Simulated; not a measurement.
The system is LaNiC2.

```
CELL_PARAMETERS angstrom
3.99680 0.00000 0.00000
0.00000 2.26940 3.05973
0.00000 -2.26940 3.05973
ATOMIC_POSITIONS crystal
La 0.00000 0.00054 0.00054
Ni 0.50000 0.61158 0.61158
C 0.50000 0.15180 0.45108
C 0.50000 0.45108 0.15180
```

The cell is a database's computed one.

```yaml
Program: an electronic-structure code
Task: relaxation of cell and atoms
Functional: PBEsol
Dispersion: D4
Potentials_or_basis: built-in PAW
Cutoff: "420 eV (not typed: the program's choice for these potentials)"
k_mesh: 7 × 7 × 7
Occupations: fermi-dirac, width 0.05 eV
Spin: collinear spin, ferromagnetic start
Starting_moments: "[0.0, 1.0, 0.0, 0.0] μB"
```

At the start: volume 13.88 Å³/atom.

Task: Where does the relaxation end?

Result: It ends after 9 steps and the volume is 13.28 Å³/atom (-4.3 %); space group Amm2 (No. 38, to 0.05 Å); moment 0.00 μB per cell.

The path:
```
step  energy change (eV)  largest force (eV/Å)  volume (Å³)
   1              0.0000                0.2477        55.51
   2             -0.0248                0.2566        51.98
   3             -0.0484                0.1707        53.37
   4             -0.0510                0.0284        53.16
   5             -0.0511                0.0179        53.13
   6             -0.0511                0.0006        53.13
   7             -0.0484                0.0006        53.13
   8             -0.0485                0.0004        53.11
   9             -0.0484                0.0004        53.11
```

Final structure:
```xyz
4
Lattice="3.9123 0.0000 0.0000 0.0000 2.2575 3.0066 0.0000 -2.2575 3.0066" Properties=species:S:1:pos:R:3 pbc="T T T"
La    0.0000    0.0000    0.0064
Ni    1.9562    0.0000    3.6741
C     1.9562   -0.6829    1.8128
C     1.9562    0.6829    1.8128
```

Caveat: the plane-wave basis is chosen anew once the cell has moved, so the energies of steps on either side of that aren't comparable; pairwise dispersion overbinds metals, which lowers pressure and volume; the PAW data sets come from PBE, with cores solved anew for the run's functional, which leaves a small shift of forces and pressure; the starting moments weren't kept.

The PBEsol+D4 cell relaxation behind this (4 atoms in its input) took 68 s on 2 threads of AMD EPYC 9R14 (Zen 4), with a peak memory of 0.6 GiB. The command was `dft run input.yaml --threads 2 --pin off --max-ram 5632MiB --backend cpu --events-out ev --progress --plain --runs-dir out`. The host was shared, and the program was a development build.
